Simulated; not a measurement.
**AlCl₃: excitons and shallow donors from band masses and screening**

Computed with an electronic-structure code, DFT PBE+D3(BJ), scalar-relativistic, plane waves, PAW.

Cutoff 420 eV; k points 6×6×4 on the computed 8-atom cell (Γ-centred); Gaussian smearing, width 0.02 eV; no spin polarisation.

Relaxed cell: C2/m, a = 5.941 Å, b = 10.285 Å, c = 6.193 Å, α = 90.00°, β = 108.18°, γ = 90.00°, 8 atoms in the primitive cell. Whether it is the stable form of this composition wasn't checked.

The calculation gives a Kohn–Sham gap of 5.12 eV, an electron mass of 1.09 mₑ and a hole mass of 1.59 mₑ (harmonic means over x, y, z and over the bands degenerate at each edge), and ε∞ = 3.57 (independent particles, mean of the diagonal). Masses and screening differ among the axes, which the isotropic model averages.

**Question.** Estimate the binding energy and radius of a Wannier–Mott exciton and of a shallow donor, and say whether the hydrogenic model can hold.

**Answer.** The reduced mass is μ = mₙmₕ/(mₙ + mₕ) = 0.646 mₑ, with mₙ and mₕ the band masses. With E_b = 13.606 eV × μ/ε² and a = 0.529 Å × ε/μ (μ in mₑ) the exciton has E_b = 690 meV and a = 2.9 Å. For a donor μ is the electron mass: 1165 meV and 1.7 Å. The radius isn't large against the shortest lattice vector (5.94 Å), so the continuum picture is doubtful and the numbers are only a scale. In a polar crystal the ions screen too, so a state bound more weakly than an optical phonon feels the larger static constant, which lowers the energy and widens the orbit. The other way, the small Kohn–Sham gap and the missing local fields make ε∞ too large and the masses tend to be too light, which underbinds. The edges lie at different points of the zone, so the exciton is indirect.

Cost: 4 runs of about 15 core-minutes in all, on Intel Xeon Processor @ 2.70GHz (shared hosts).